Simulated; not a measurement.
**Sr₂TaGaO₆: reading a single point**

```
Sr Ga Ta O
1.0
     0.00000    5.65557    0.00000
     5.65557    0.00000    0.00000
     2.82778    2.82778   -4.00421
Sr Ga Ta O
2 1 1 6
Direct
  0.75000 0.25000 0.50000
  0.25000 0.75000 0.50000
  0.00000 0.00000 0.00000
  0.50000 0.50000 0.00000
  0.24990 0.24990 0.50020
  0.75010 0.75010 0.49980
  0.23270 0.26710 0.00000
  0.26710 0.76730 0.00000
  0.76730 0.73290 0.00000
  0.73290 0.23270 0.00000
```

Single point with PBE, no spin polarisation. Cutoff 420 eV, PAW datasets, 6×6×6 Γ-centred k mesh, fermi-dirac filling (width 0.0477 eV).

Q: What do density and ELF say about some of the short contacts?

A: Ga–O at 2.00 Å: least valence density 0.56 e/Å³ and ELF 0.23 there. Ta–O at 2.00 Å: least valence density 0.82 e/Å³ and ELF 0.24 there. Sr–O at 2.73 Å: least valence density 0.15 e/Å³ and ELF 0.07 there, a closed-shell (ionic or weak) contact. Both are smooth PAW fields, read partly inside the augmentation spheres.

Q: Which atom feels the largest force, and which way?

A: The largest is on O7 (and as large on other atoms): 0.31 eV/Å, components (0.25, 0.18, 0.00). It makes 174° with the line to a nearest neighbour, Ga3 at 2.00 Å, pointing away from it.

Q: What is the band gap?

A: The gap is 3.93 eV, direct at the points sampled.

Q: What is the character of the valence top and the conduction bottom?

A: Within 0.7 eV of the edges, the states project mainly on O p (98 %) below the gap and on Ta d (65 %) and O p (23 %) above it.

Origin: a database entry at a rescaled volume.

Cost: the run behind this (10 atoms in its input) took 2.2 min of wall time on one thread (processor not recorded). The program was a development build.
